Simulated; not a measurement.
Doping NiO2 for thermoelectric use (computed with an electronic-structure code)

Space group C2/m (No. 12), 3 atoms in the cell of the first input below: a = 2.807 Å, b = 2.807 Å, c = 4.825 Å, α = 106.75°, β = 106.75°, γ = 60.01°.

The structure is a measured one, not always of the ambient phase, with its volume kept and shape and atoms relaxed (pressure 2.3 GPa with this functional, without spin–orbit coupling). Functional: PBE+U (Ni 4.2 eV).

Spin–orbit coupling is left out. Kohn–Sham gap between the band edges found on a fine mesh: 1.32 eV.

Levels at points 0.012 Å⁻¹ about the band edges give the masses:

```yaml
crystal:
  lattice:
    - [2.4305314204, -1.4036386086, -0.0009409567]
    - [2.4305314204, 1.4036386086, -0.0009409567]
    - [-1.6043401089, 0.0, 4.5503062301]
  atoms:
    - { symbol: Ni, position: [0.0, 0.0, 0.0], spin: 0.05 }
    - { symbol: O, position: [0.7356870225, 0.7356870225, 0.2093168892] }
    - { symbol: O, position: [0.2643129775, 0.2643129775, 0.7906831108] }
basis:
  ecutwfc: 420
  ecutrho_ratio: 4
kpoints:
  mp_grid: { grid: [10, 10, 6] }
hamiltonian:
  xc: pbe
  hubbard: { sites: [{ species: Ni, l: d, u_eff: 4.2 }] }
scf:
  occupations: { method: gaussian, width: 0.05 }
  lower_state_search: "off"
output:
  forces: true
  stress: true
  eigenvalues: true
  populations: true
  hubbard: { sites: [{ species: Ni, l: d }] }
  eigenstates:
    kpoints:
      - [0.095823515, 0.201061103, -0.093198342]
      - [0.100465489, 0.205703076, -0.096262405]
      - [0.091181542, 0.19641913, -0.090134278]
      - [0.093142763, 0.203741855, -0.093198342]
      - [0.098504268, 0.198380351, -0.093198342]
      - [0.095821718, 0.201059306, -0.084507897]
      - [0.095825313, 0.2010629, -0.101888786]
      - [0.097210308, 0.206239052, -0.095364962]
      - [0.094436723, 0.195883154, -0.091031721]
      - [0.099104615, 0.204342203, -0.08921989]
      - [0.092542416, 0.197780003, -0.097176794]
      - [0.093926667, 0.20295541, -0.087053269]
      - [0.097720364, 0.199166796, -0.099343414]
      - [0.096954789, 0.205287843, -0.089949949]
      - [0.094692242, 0.196834363, -0.096446734]
      - [0.279172629, 0.279172968, -0.501592003]
      - [0.283814602, 0.283814941, -0.504656067]
      - [0.274530656, 0.274530995, -0.498527939]
      - [0.276491877, 0.28185372, -0.501592003]
      - [0.281853381, 0.276492216, -0.501592003]
      - [0.279170832, 0.279171171, -0.492901559]
      - [0.279174426, 0.279174765, -0.510282448]
      - [0.280559422, 0.284350917, -0.503758624]
      - [0.277785837, 0.273995019, -0.499425383]
      - [0.282453729, 0.282454068, -0.497613551]
      - [0.275891529, 0.275891868, -0.505570455]
      - [0.27727578, 0.281067275, -0.495446931]
      - [0.281069478, 0.27727866, -0.507737076]
      - [0.280303903, 0.283399708, -0.498343611]
      - [0.278041355, 0.274946228, -0.504840396]
    de_dk: true
    e_range: [-1.272731356662, 1.260852955014]
magnetization:
  spin_polarized: true
checkpoint:
  read: start.run
  write: ck
  compress: false
  write_wavefunctions: false
  write_every: 100000
```

```bash
dft run input.yaml --threads 4 --pin off --max-ram 9216MiB --backend cpu --events-out ev --progress --plain --runs-dir out
```

start.run is the saved state of an earlier run of the same cell.

Time: 4.3 s on 4 threads of Arm Neoverse V2, with other jobs on the host, peak memory 0.48 GiB.

Edges at k = (0.096, 0.201, -0.093) and (0.279, 0.279, -0.502); masses in electron masses along fixed Cartesian directions (which need not be the axes of a valley), negative for hole-like bands, for at most the three nearest levels of the same spin at these k-points, within 0.3 eV:

```csv
edge,band,from the edge (meV),degeneracy,x,y,z,111
conduction,1,0,1,0.606,1.056,1.260,0.845
```

These curvatures agree with the slopes at the same points. They hold at the edge alone, and further out the bands need not be parabolic.

Masses are left out for the valence bands: curvatures from levels and from slopes, or those of degenerate partners, don't bear each other out.

The states of the whole zone with their velocity products:

```yaml
crystal:
  lattice:
    - [2.4305314204, -1.4036386086, -0.0009409567]
    - [2.4305314204, 1.4036386086, -0.0009409567]
    - [-1.6043401089, 0.0, 4.5503062301]
  atoms:
    - { symbol: Ni, position: [0.0, 0.0, 0.0], spin: 0.05 }
    - { symbol: O, position: [0.7356870225, 0.7356870225, 0.2093168892] }
    - { symbol: O, position: [0.2643129775, 0.2643129775, 0.7906831108] }
basis:
  ecutwfc: 420
  ecutrho_ratio: 4
kpoints:
  mp_grid: { grid: [10, 10, 6] }
hamiltonian:
  xc: pbe
  hubbard: { sites: [{ species: Ni, l: d, u_eff: 4.2 }] }
scf:
  occupations: { method: gaussian, width: 0.05 }
  lower_state_search: "off"
output:
  forces: true
  stress: true
  eigenvalues: true
  populations: true
  hubbard: { sites: [{ species: Ni, l: d }] }
  states_by_energy: { minimum_broadening: 0.05 }
magnetization:
  spin_polarized: true
checkpoint:
  read: start.run
  write: ck
  compress: false
  write_wavefunctions: false
  write_every: 100000
```

```bash
dft run input.yaml --threads 4 --pin off --max-ram 9216MiB --backend cpu --events-out ev --progress --plain --runs-dir out
```

start.run is the saved state of an earlier run of the same cell.

Time: 13 min on 4 threads of Arm Neoverse V2 (shared host), peak memory 1.2 GiB.

From that table, at a constant relaxation time τ with Fermi–Dirac weights and rigid bands:

```
T (K)  doping (cm⁻³)  μ − E_F (eV)  σ_xx/τ (10²⁰/Ω m s)  S_xx (μV/K)  Lorenz (10⁻⁸ V²/K²)  ħω_p,xx (eV)
  600         n 1e19         0.457              0.00286         -543                 1.76         0.118
  600         p 1e19        -0.397              0.00104          633                 1.53         0.071
  600         n 1e20         0.579               0.0284         -347                 1.77         0.373
  600         p 1e20        -0.517               0.0104          435                 1.54         0.225
  600         n 1e21         0.726                0.262         -166                 1.88         1.132
  600         p 1e21        -0.647                0.102          238                 1.63         0.705
  900         n 1e19         0.299               0.0024         -602                 1.78         0.108
  900         p 1e19        -0.223             0.000983          670                 2.57         0.069
  900         n 1e20         0.479               0.0238         -406                 1.61         0.341
  900         p 1e20        -0.402              0.00978          477                 1.57         0.219
  900         n 1e21         0.676                0.222         -217                 1.66         1.043
  900         p 1e21        -0.590               0.0966          280                 1.61         0.688
```

Problem. Which of the dopings listed at 600 K has the largest power factor S²σ/τ along x?

Solution. n 1e19: 0.85, p 1e19: 0.42, n 1e20: 3.4, p 1e20: 2, n 1e21: 7.2, p 1e21: 5.8 (10¹¹ W/m K² s), so n 1e21 cm⁻³, if τ is the same for all.

Caveats: melting, decomposition and changes of phase at these temperatures weren't checked; no scattering is computed, and the gap isn't corrected; not tested for a lower state; starting moments were lost; state of the open shells carried from another run.

At every listed doping and temperature, holes give the larger thermopower and electrons the larger σ/τ along x. This points to heavier hole transport and a denser set of states near the valence edge. In the usual picture of low-spin d⁶ Ni(IV), the empty states are σ-antibonding e_g–O 2p combinations, whose strong overlap probably makes them more dispersive than the O 2p and π-type t₂g states below the gap.

The n-type lead in power factor at 600 K therefore comes from conductivity outweighing a smaller Seebeck coefficient. For both carrier types the power factor is still rising at the highest doping, so the optimum isn't bracketed.

At fixed doping σ/τ falls on heating even though τ is constant, a sign of non-parabolic bands as carriers spread to higher energies. The Lorenz number of 2.57 for p 1e19 at 900 K stands out and suggests a bipolar contribution, since a few mobile electrons carry much heat beside slow holes. Without the lattice thermal conductivity, the ranking by power factor isn't one by figure of merit.
